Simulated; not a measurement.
# Two inputs for ZrO2 with carbon replacing Zr

Cell: a supercell of ZrO2 (space group Pca2_1) built from a COD entry, with all atoms left at the host's positions.

```xyz
48
Lattice="-5.2600 5.0680 5.0770 5.2600 -5.0680 5.0770 5.2600 5.0680 -5.0770" Properties=species:S:1:pos:R:3 pbc="T T T"
C     5.1022    3.7148    3.8078
Zr    5.1022    3.7148   -1.2693
Zr    5.1022   -1.3532    3.8077
Zr   -0.1578    3.7148    3.8078
Zr    0.1578    1.3532    1.2693
Zr    0.1578    1.3532    6.3462
Zr    0.1578    6.4212    1.2692
Zr    5.4178    1.3532    1.2693
Zr    2.4722    1.3532    3.8077
Zr    2.4722    1.3532   -1.2692
Zr    7.7322    1.3532   -1.2693
Zr    2.4722    6.4212   -1.2693
Zr    2.7878    3.7148    1.2693
Zr    2.7878    3.7148    6.3463
Zr   -2.4722    3.7148    6.3463
Zr    2.7878   -1.3532    6.3463
O     3.3611    4.7234    4.5388
O     3.3611    4.7234   -0.5382
O     3.3611   -0.3446    4.5388
O    -1.8989    4.7234    4.5388
O     1.8989    0.3446    2.0003
O     1.8989    0.3446    7.0773
O     1.8989    5.4126    2.0003
O     7.1589    0.3446    2.0003
O     0.7311    0.3446    4.5388
O    -4.5289    5.4126    4.5388
O     0.7311    5.4126    4.5388
O     0.7311    5.4126   -0.5382
O     4.5289    4.7234    2.0003
O     4.5289    4.7234   -3.0767
O     4.5289   -0.3446    2.0003
O    -0.7311    4.7234    2.0003
O     4.0555    2.3465    0.0000
O     4.0555    2.3465    5.0770
O    -1.2045    2.3465    5.0770
O     4.0555   -2.7215    5.0770
O     1.2045    2.7215    2.5385
O     6.4645   -2.3465    2.5385
O     6.4645    2.7215   -2.5385
O     6.4645    2.7215    2.5385
O     1.4255    2.7215    0.0000
O     1.4255    2.7215    5.0770
O     1.4255    7.7895    0.0000
O     6.6855    2.7215    0.0000
O     3.8345    2.3465    2.5385
O    -1.4255    7.4145    2.5385
O    -1.4255    2.3465    7.6155
O    -1.4255    2.3465    2.5385
```

Atoms are numbered from 1 in the order listed; like atoms form one site, named after its first atom.

Reference run. The numbers come from a DFT calculation (PBE, plane waves and PAW, scalar-relativistic, 420 eV cutoff, Γ-centred 3×3×3 k-points, Fermi–Dirac smearing 0.01 eV).

Problem. The input is changed as follows: `basis.ecutwfc`: not typed → 800 eV; `hamiltonian.xc`: pbe → r2scan. What happens to V_zz (10²¹ V/m²) and η?

Solution. 

| site | atom | V_zz reference | η reference | V_zz changed | η changed |
| --- | --- | --- | --- | --- | --- |
| C | 1 | 0.25 | 0.67 | 0.29 | 0.56 |
| Zr5 | 5 | 4.82 | 0.93 | 5.01 | 0.91 |
| Zr6 | 6 | -4.96 | 0.56 | -5.07 | 0.52 |
| Zr15 | 15 | -4.78 | 0.96 | -4.80 | 0.96 |
| O17 | 17 | 10.08 | 0.34 | 10.90 | 0.35 |
| O26 | 26 | 14.73 | 0.24 | 16.26 | 0.25 |
| O27 | 27 | -0.91 | 0.98 | 1.02 | 0.86 |
| O29 | 29 | 10.75 | 0.23 | 11.64 | 0.24 |
| O34 | 34 | 10.41 | 0.09 | 11.47 | 0.08 |
| O40 | 40 | 10.88 | 0.25 | 11.97 | 0.24 |
| O43 | 43 | 5.08 | 0.06 | 5.36 | 0.05 |
| O45 | 45 | 3.18 | 0.60 | 3.35 | 0.62 |

The largest change of V_zz along a kept axis is on O26, from 14.73 to 16.26. In per cent, |V_zz| changes by 0 to +4 on Zr, +5 to +10 on O (all sites that start above 2). On O27 the largest principal value lies along another axis in the second run, so the two V_zz can't be compared directly. The table leaves out 36 of the 48 sites, with |V_zz| up to 5.13; their tensors move by 0.24 at most along any direction. The statements above cover all sites. The changed run opens a gap. SCF iterations: 8 and 13. New warnings: slots ram shed.

On the reference run: The run isn't spin-polarised, and a state with spin may lie lower. The defect repeats with the cell of 48 atoms, so it feels its images: sites between two images don't show the values beside a lone defect, and zeros or small values of η there can come from the images' arrangement. O and Zr carry a gradient in the pure host already, so the values there aren't the defect's effect alone. The defect cell has no gap above 0.1 eV on its mesh, so the values can hang on the smearing and the k-mesh. Without spin–orbit coupling (the program notes it for Zr) the gradients can shift by some per cent, and by up to a factor of two, as the program warns. The neighbours have not yet relaxed around the defect (largest force 1.7 eV/Å), so a real crystal will differ.

Cost: of two timed runs behind this (inputs of 48 atoms), the shorter took 1.8 min of wall time and the longer 7.1 min, on 4 threads of Arm Neoverse V2. Launch command: `dft run input.yaml --threads 4 --pin off --max-ram 8192MiB --backend cpu --events-out ev --progress --plain --runs-dir out`. The machines were shared, and the program was a development build.
